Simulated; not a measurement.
## Energy, volume and coordination in TlGaTe2

Method: DFT PBE, scalar-relativistic, plane waves, PAW. Settings: cutoff 420 eV, Γ-centred meshes spaced at most about 0.3 Å⁻¹, and about 0.25 Å⁻¹ or finer for metals (2π included), Gaussian smearing. No spin polarisation.

All energies are static (0 K, no zero-point motion). Rows are sorted by volume; energies count from the lowest form computed. Coordination counts Te atoms around Ga and Tl (those within 1.25 times the shortest such distance or 1.15 times the sum of covalent radii; the shortest distance is added where it is long for a bond). The table shows 7 of 8 forms computed.

| row | form | source | atoms | coordination | V (Å³/atom) | gap on mesh (eV) | ΔE (meV/atom) |
| --- | --- | --- | --- | --- | --- | --- | --- |
| 1 | P-6m2 | invented | 4 | Tl 6 from 3.6 Å, Ga 2 | 29.1 | 0 | 479 |
| 2 | P4/mmm | invented | 4 | Tl 6, Ga 6 from 3.1 Å | 30.0 | 0 | 237 |
| 3 | P-3m1 | invented | 4 | Tl 6 from 3.4 Å, Ga 6 | 30.3 | 0 | 144 |
| 4 | P-6m2 | invented | 4 | Tl 6, Ga 6 | 30.3 | 0 | 254 |
| 5 | I4/mcm | Materials Project, matches COD | 8 | Tl 8 from 3.7 Å, Ga 4 | 32.4 | 0.53 | 0 |
| 6 | P6/mmm | invented | 4 | Tl 12 from 4.2 Å, Ga 6 from 3.2 Å | 36.5 | 0 | 528 |
| 7 | I4/mmm | invented | 4 | Tl 4, Ga 4 | 52.5 | 0 | ? |

The cell of row 7:

```cif
data_structure
_symmetry_space_group_name_H-M 'I4/mmm'
_symmetry_Int_Tables_number 139
_cell_length_a 5.9445
_cell_length_b 5.9445
_cell_length_c 11.8796
_cell_angle_alpha 90.000
_cell_angle_beta 90.000
_cell_angle_gamma 90.000
_cell_volume 419.79
loop_
_atom_site_label
_atom_site_type_symbol
_atom_site_symmetry_multiplicity
_atom_site_Wyckoff_symbol
_atom_site_fract_x
_atom_site_fract_y
_atom_site_fract_z
_atom_site_occupancy
Tl1 Tl 2 b 0.50000 0.50000 0.00000 1
Ga1 Ga 2 a 0.00000 0.00000 0.00000 1
Te1 Te 4 c 0.00000 0.50000 0.00000 1
```

Q: How far above the lowest form does the open row lie?

A: 0.42 eV/atom, which puts it above row 4 and below row 1. Counting Te atoms around Ga and Tl, row 7 has Tl 4, Ga 4 and the lowest form (row 5) has Tl 8 from 3.7 Å, Ga 4.

The lowest form is a structure that the Crystallography Open Database (COD) lists.

No dispersion correction is applied, so the spacing and binding between layers, chains or molecules are poorly described (I4/mmm), and this can change margins and order among such cells. These runs have no spin–orbit coupling, which can matter for Te and Tl. Kohn–Sham gaps at this level usually fall short of measured ones. The missing spin–orbit coupling can work the other way here. The zero gap of I4/mmm may come from the functional, which often closes small gaps. Cells relaxed within their symmetry can be saddle points. Some types were kept out of the candidates beforehand, so the set may lack a known form.
